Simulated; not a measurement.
# CaF2 (Fluorite): the effect of functional

CaF2 (Fluorite):

```
Ca F
1.0
     0.00000    2.74909    2.74909
     2.74909    0.00000    2.74909
     2.74909    2.74909    0.00000
Ca F
1 2
Direct
  0.00000 0.00000 0.00000
  0.75000 0.75000 0.75000
  0.25000 0.25000 0.25000
```

The cell isn't the ideal one: volume scaled by 1.02.

Alike in all runs:

* Program: an electronic-structure code
* Task: single point
* Potentials or basis: all-electron LAPW, scalar-relativistic
* Basis error allowed: 0.002 eV/atom
* k mesh: 8 × 8 × 8
* Occupations: fermi-dirac, width 0.05 eV
* Spin: no spin polarisation

```csv
functional,cutoff,gap on the mesh (eV),pressure (GPa)
LDA,236 eV (chosen from the basis error),6.80,-7.8
PBEsol,237 eV (chosen from the basis error),?,?
r2SCAN,237 eV (chosen from the basis error),7.84,-2.7
```

Q: What does the run with functional PBEsol give?

A: gap on the mesh 6.99 eV; pressure -3.4 GPa.

A k mesh can miss the band edges.

Wall times with 3 atoms in the input: LDA single point, 2.8 s; PBEsol single point, 5.5 s; r2SCAN single point, 7 s. They ran on 2 threads of AMD EPYC 7R43 (Zen 3). Each time covers all that its run computed. The hosts were shared, so the times are rough. The program was a development build.
